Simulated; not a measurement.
ZrH2, 3 atoms in the cell. It takes space group Fm-3m (No. 225, cubic). The conventional cell has a = 4.818 Å, b = 4.818 Å, c = 4.818 Å, α = 90.00°, β = 90.00°, γ = 90.00°. Around Zr (site symmetry m-3m) lie 8 H at 2.09 Å. H (site symmetry -43m) has 4 Zr at 2.09 Å as nearest neighbours. The cell is a database's computed one.

| Quantity | Value |
| --- | --- |
| Program | unnamed code |
| Task | single point |
| Functional | HSE06 form with a typed share of exact exchange |
| Potentials or basis | built-in PAW |
| Cutoff | 420 eV (not typed: the program's choice for these potentials) |
| k mesh | 5 × 5 × 5 |
| Occupations | fermi-dirac, width 0.05 eV |
| Spin | no spin polarisation |
| Screening (1/Å) | 0.2 |
| Share of exact exchange | 0.5 |

Hardware: 1 × NVIDIA H100 80GB HBM3 with 2 threads of AMD EPYC 7R13 Processor (Zen 3) (shared host).

Problem. How long does it take, and how much memory?

Solution. Run time: 6.2 s on 1 × NVIDIA H100 80GB HBM3 with 2 threads of AMD EPYC 7R13 Processor (Zen 3) (shared host), peak memory 1.6 GiB. Counts: scf iterations 14, plane waves 537, k points 10, bands 11.
